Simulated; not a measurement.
# AgI: energy and pressure over a range of volumes

An exercise on one series of results from a longer session: the logs are not shown, and one member is left open.

Computed with an electronic-structure code (DFT LDA, scalar-relativistic, unless a step's input says otherwise).

## Starting point

The structure is hexagonal, space group P6_3mc (No. 186). Conventional cell: a = 4.580 Å, b = 4.580 Å, c = 7.510 Å, α = 90.00°, β = 90.00°, γ = 120.00°. Ag (site symmetry 3m) has 4 I at 2.81 to 2.82 Å in its first shell of neighbours. Around I (site symmetry 3m) lie 4 Ag at 2.81 to 2.82 Å.

Coordinates:

```
Ag I
1.0
     4.58000    0.00000    0.00000
    -2.29000    3.96640    0.00000
     0.00000    0.00000    7.51000
Ag I
2 2
Direct
  0.33333 0.66667 0.00000
  0.66667 0.33333 0.50000
  0.33333 0.66667 0.37500
  0.66667 0.33333 0.87500
```

Atoms are numbered in the order of the input: Ag1, Ag2, I3, I4.

The first run:

input.yaml

```yaml
crystal:
  lattice:
    - [4.5181020796, 0.0, 0.0]
    - [-2.2590510398, 3.9127911778, 0.0]
    - [0.0, 0.0, 7.4085010713]
  atoms:
    - { symbol: Ag, position: [0.3333333333, 0.6666666667, 0.0] }
    - { symbol: Ag, position: [0.6666666667, 0.3333333333, 0.5] }
    - { symbol: I, position: [0.3333333333, 0.6666666667, 0.375] }
    - { symbol: I, position: [0.6666666667, 0.3333333333, 0.875] }
kpoints:
  mp_grid: { grid: [8, 8, 4] }
  band_path:
    path:
      - [0.0, 0.0, 0.0]
      - [0.5, 0.0, 0.0]
      - [0.3333333333, 0.3333333333, 0.0]
      - [0.0, 0.0, 0.0]
      - [0.0, 0.0, 0.5]
      - [0.5, 0.0, 0.5]
      - [0.3333333333, 0.3333333333, 0.5]
      - [0.0, 0.0, 0.5]
      - [0.5, 0.0, 0.5]
    npoints: 5
scf:
  occupations: { method: fermi_dirac, width: 0.02 }
hamiltonian:
  xc: lda
  pseudopotentials: { kind: all_electron, lapw: { basis_error: 0.001 } }
output:
  forces: true
  stress: true
  eigenvalues: true
```

Command:

```console
> dft run input.yaml --threads 1 --pin off --max-ram 4096MiB --backend cpu --events-out ev --progress --plain --runs-dir out
```

Steps of the session up to this table: Volume × 0.96, LAPW; Volume × 0.96, PAW; Volume × 0.96, crystal datasets; Volume × 0.99, LAPW; Volume × 0.99, PAW; Volume × 0.99, crystal datasets; Volume × 1.02, LAPW; Volume × 1.02, PAW; Volume × 1.02, crystal datasets; Volume × 1.06, LAPW; Volume × 1.06, PAW; Volume × 1.06, crystal datasets.

One of the session's tables, all rows but one given; the rest of the session is left out.

It belongs to the step «The equation of state». 

```
          method  volume (Å³/atom)  pressure (GPa)  largest force (eV/Å)
            LAPW            32.743           -0.91                 0.016
            LAPW            33.766           -1.94                 0.010
            LAPW            34.789           -2.77                 0.005
            LAPW            36.153           -3.65                 0.000
             PAW            32.743           -0.92                 0.016
             PAW            33.766           -1.95                 0.010
             PAW            34.789           -2.78                 0.005
             PAW            36.153               ?                     ?
crystal datasets            32.743           -0.91                 0.016
crystal datasets            33.766           -1.94                 0.010
crystal datasets            34.789           -2.78                 0.005
crystal datasets            36.153           -3.65                 0.000
```

Q: Estimate the row for PAW, 36.153 from the others.

As computed: pressure (GPa): -3.66; largest force (eV/Å): 0.000. In the column «pressure (GPa)» it is the lowest.

Limits of these values: Warnings in the runs' records: gradients without spin orbit, crystal datasets made.

Cost: 12 timed runs behind this (inputs of 4 atoms) needed 9.6 to 66 s of wall time each (median 14 s), on one thread of Intel Xeon Platinum 8488C (Sapphire Rapids). The hosts were shared, and the program was a development build.
